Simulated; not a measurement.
**AgPt₃: computed DOS**

```cif
data_structure
_symmetry_space_group_name_H-M 'Pm-3m'
_symmetry_Int_Tables_number 221
_cell_length_a 3.9000
_cell_length_b 3.9000
_cell_length_c 3.9000
_cell_angle_alpha 90.000
_cell_angle_beta 90.000
_cell_angle_gamma 90.000
_cell_volume 59.32
loop_
_atom_site_label
_atom_site_type_symbol
_atom_site_symmetry_multiplicity
_atom_site_Wyckoff_symbol
_atom_site_fract_x
_atom_site_fract_y
_atom_site_fract_z
_atom_site_occupancy
Ag1 Ag 1 a 0.00000 0.00000 0.00000 1
Pt1 Pt 3 c 0.00000 0.50000 0.50000 1
```

The runs use the primitive cell with vectors (3.900, 0.000, 0.000), (0.000, 3.900, 0.000), (0.000, 0.000, 3.900) Å, to which the k mesh refers.

The structure is cubic, space group Pm-3m (No. 221). Conventional cell: a = 3.900 Å, b = 3.900 Å, c = 3.900 Å, α = 90.00°, β = 90.00°, γ = 90.00°. Around Ag (site symmetry m-3m) lie 12 Pt at 2.76 Å. Pt (site symmetry 4/mmm) is surrounded by 4 Ag at 2.76 Å and 8 Pt at 2.76 Å.

The cell comes from COD entry 1509516, which wasn't checked; take it as a given geometry. It is an old determination, and later ones may differ.

Spin polarisation is left out, and whether a magnetic state lies lower isn't shown here.

No spin–orbit coupling, which matters for the heavy atoms here.

Method: DFT, PBE, all-electron LAPW, scalar-relativistic.

Numerical set-up: a Γ-centred 9×9×9 k mesh, Fermi–Dirac smearing of 0.08 eV, basis error target 0.5 meV/atom, no spin polarisation.

States per eV and cell, averaged over 0.4 eV, from -9.8 to 6.0 eV, with energies (bin centres) from the Fermi level; empty bins are left out. The partial columns, the largest 3 alone, are projections on Löwdin-orthogonalised atomic shells (those that the program's projection atoms carry: the occupied ones and, for some elements, an empty d or f shell; other empty shells have no column), summed over atoms of an element. Weights on diffuse s and p shells depend on that basis and aren't pure angular character.

```csv
E (eV),total,Pt 5d,Ag 4d,Pt 6s
-9.7,0.04,0.00,0.00,0.03
-9.3,0.17,0.00,0.00,0.12
-8.9,0.27,0.00,0.00,0.20
-8.5,0.37,0.01,0.00,0.26
-8.1,0.49,0.03,0.01,0.35
-7.7,0.69,0.08,0.02,0.48
-7.3,1.54,0.38,0.19,0.83
-6.9,2.29,0.89,0.59,0.72
-6.5,5.67,2.66,1.76,0.95
-6.1,6.23,3.40,2.11,0.51
-5.7,6.00,3.51,2.10,0.18
-5.3,5.42,2.56,2.63,0.06
-4.9,5.76,3.05,2.39,0.13
-4.5,5.82,3.20,2.27,0.16
-4.1,6.85,4.26,2.09,0.29
-3.7,8.92,6.23,2.13,0.33
-3.3,4.99,3.67,0.92,0.23
-2.9,6.81,4.97,1.35,0.26
-2.5,4.57,3.46,0.77,0.16
-2.1,4.09,3.32,0.48,0.16
-1.7,4.78,4.15,0.34,0.17
-1.3,5.33,4.69,0.44,0.11
-0.9,7.88,6.54,1.11,0.12
-0.5,4.83,4.05,0.53,0.15
-0.1,3.28,2.69,0.18,0.26
0.3,2.83,2.42,0.10,0.20
0.7,2.01,1.23,0.11,0.28
1.1,1.29,0.51,0.09,0.27
1.5,0.67,0.21,0.03,0.15
1.9,0.51,0.15,0.01,0.11
2.3,0.80,0.29,0.01,0.24
2.7,1.31,0.39,0.02,0.45
3.1,1.11,0.27,0.02,0.38
3.5,1.10,0.22,0.02,0.35
3.9,1.05,0.16,0.01,0.31
4.3,0.96,0.12,0.01,0.29
4.7,0.81,0.09,0.01,0.25
5.1,0.78,0.07,0.01,0.24
5.5,0.84,0.07,0.01,0.29
5.9,1.24,0.12,0.01,0.57
```

(1) Which of the resolved shells contributes most within 0.3 eV of the Fermi level?

(2) Where is the centre of the filled Pt 5d states between -14 eV and the top of the filled states?

Answers

(1) Pt 5d, with 83 % of all states there; Pt 6s follows with 8 %.

(2) -3.17 eV from the Fermi level.

Cost: the run behind this (4 atoms in its input) took 69 s (wall time) on one thread (processor not recorded). The program was a development build.
